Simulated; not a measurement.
## BN: what 6 defects on B sites do to their neighbours

Host: BN (zinc blende type, F-43m), a cell from the COD. Each run holds one defect in a supercell and relaxes the ions at the host's lattice; DFT with the program (plane waves and PAW, scalar-relativistic, PBE). Charged cells have a uniform background.

(1) How do the neighbours respond to each defect?

Results:

(1) 

| defect | cell charge | atoms in the cell | neighbours in the host (Å) | after relaxing (Å) | change (%) | gap on the mesh (eV) | absolute moment (μB) |
| --- | --- | --- | --- | --- | --- | --- | --- |
| vacancy | -2 | 53 | 4 N at 1.57 | 1.68 | +7.3 | none | 1.1 |
| vacancy | -1 | 53 | 4 N at 1.57 | 1.69 | +7.9 | none | 2.2 |
| Ca for B | -1 | 54 | 4 N at 1.57 | 1.92 | +22.5 | 3.4 | run without spin |
| Ti for B | +1 | 54 | 4 N at 1.57 | 1.80 | +14.8 | 3.0 | run without spin |
| Mn for B | +1 | 54 | 4 N at 1.57 | 1.74 | +11.3 | none | 1.2 |
| Fe for B | -1 | 54 | 4 N at 1.57 | 1.78 | +14.0 | none | 2.0 |

The neighbours move outwards in every case. The widest shell is that of Ca for B (-1) (+22.5 %), the tightest that of vacancy (-2) (+7.3 %). For vacancy the cell charge alone (-2 or -1) moves the mean distance from 1.68 to 1.69 Å.

The perfect cells hold 54 atoms, so the defects feel their images. No gap above 0.1 eV remains in the cells of vacancy (-2), vacancy (-1), Mn for B (+1) and Fe for B (-1), so the state there may be spread over the cell or only partly filled; the count of electrons, a small gap of the host in PBE or the small cell can cause that. The open d or f shell of Fe and Mn is treated in PBE without a Hubbard term. The atoms started on their sites, so minima off the site may be missed. Runs in which the defect rebuilt its surroundings (a neighbour moved by more than 0.75 Å, or the shell split) are left out, so the table shows the tamer cases.

Run times: 6 timed runs behind this (inputs of 53 to 54 atoms) took 2.5 to 6.2 min of wall time each (median 3.7 min), on one thread of various Arm Neoverse and Intel Xeon processors. Launch command: `dft run input.yaml --threads 1 --pin off --max-ram 3072MiB --backend cpu --events-out ev --progress --plain --runs-dir out`. The machines were shared, so the times are rough. The program was a development build.
